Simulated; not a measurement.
A crystal relaxed with r2SCAN has space group Pm-3m (No. 221) and a = 5.557 Å.

| atom | site | x | y | z |
| --- | --- | --- | --- | --- |
| Cs | 1a | 0.0000 | 0.0000 | 0.0000 |
| Xx | 1b | 0.5000 | 0.5000 | 0.5000 |
| Br | 3c | 0.5000 | 0.5000 | 0.0000 |

With r2SCAN the gap is 0.75 eV and direct, at R. With HSE06 the gap is 1.10 eV and direct, at R. Meshes: r2SCAN 6×6×6, HSE06 4×4×4. r2SCAN's ε∞ is 6.9 in all directions.

Question: Which element is Xx?
A. C
B. Ge
C. Pb
D. Si

Answer: B. Xx is Ge: CsGeBr3 (Pm-3m) from a database of computed structures. Cs is surrounded by 12 Br at 3.93 Å; Ge is surrounded by 6 Br at 2.78 Å; Br is surrounded by 2 Ge at 2.78 Å and 4 Cs at 3.93 Å.

No spin polarisation and no zero-point or thermal motion.

The runs are scalar-relativistic, without spin-orbit coupling.

The meshes of the hybrids are coarse, so their gaps aren't converged to the digits shown.

Cost: 8 timed runs behind this (inputs of 5 atoms) needed 2.4 to 79 s of wall time each (median 7.5 s), on 4 threads of Arm Neoverse V1. The hosts were shared, so the times are rough. The program was a development build.
